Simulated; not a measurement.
Equation of state of LaMg

```cif
data_structure
_symmetry_space_group_name_H-M 'P 1'
_symmetry_Int_Tables_number 1
_cell_length_a 3.9650
_cell_length_b 3.9650
_cell_length_c 3.9650
_cell_angle_alpha 90.000
_cell_angle_beta 90.000
_cell_angle_gamma 90.000
_cell_volume 62.33
loop_
_atom_site_label
_atom_site_type_symbol
_atom_site_fract_x
_atom_site_fract_y
_atom_site_fract_z
_atom_site_occupancy
La1 La 0.50000 0.50000 0.50000 1
Mg1 Mg 0.00000 0.00000 0.00000 1
```

The runs use the primitive cell with vectors (3.965, 0.000, 0.000), (0.000, 3.965, 0.000), (0.000, 0.000, 3.965) Å, to which the k mesh refers.

The cell is COD entry 9008820, as deposited and not checked against the literature; nothing was relaxed.

No spin–orbit coupling, which matters for the heavy atoms here.

All numbers are computed: DFT, PBE, all-electron LAPW, scalar-relativistic; DFT, PBE, PAW with the program's default frozen-core files, scalar-relativistic.

For LAPW: a Γ-centred 10×10×10 k mesh, Fermi–Dirac smearing of 0.08 eV, basis error target 0.25 meV/atom, no spin polarisation. PAW takes a cutoff of 420 eV at this cell. The runs share mesh, smearing and spin set-up. Plane-wave (PAW) pressures include the program's estimate of the Pulay term.

The cell above is scaled evenly, with fractional coordinates and shape held.

Problem. Estimate the equilibrium volume and bulk modulus that all-electron LAPW gives for this fixed shape.

Solution. V0 = 31.24 Å³/atom, B0 = 34 GPa, B0′ = 3.5, from a third-order Birch–Murnaghan fit to these pressures:
| V/V(cell) | V (Å³/atom) | P, LAPW (GPa) | P, PAW (GPa) | free energy over the lowest listed, PAW (meV/atom) |
| --- | --- | --- | --- | --- |
| 0.9405 | 29.313 | 2.40 | 2.39 | 13.6 |
| 0.9800 | 30.544 | 0.79 | 0.78 | 1.6 |
| 1.0000 | 31.167 | 0.07 | 0.07 | 0.0 |
| 1.0200 | 31.791 | -0.58 | -0.58 | 1.0 |
| 1.0600 | 33.037 | -1.71 | -1.72 | 10.1 |

PAW's V0 lies -0.02 % from the all-electron value and its B0 -0.1 %. Symmetry fixes shape and coordinates here, so this is the relaxed modulus.

Timing: 10 timed runs behind this (inputs of 2 atoms) took 4 to 16 s of wall time each (median 9.4 s), on one thread of AMD EPYC 7B13 (Zen 3). Launch command: `dft run input.yaml --threads 1 --pin off --max-ram 2048MiB --backend cpu --events-out ev --progress --plain --runs-dir out`. The hosts were shared, so the times are rough. The program was a development build.
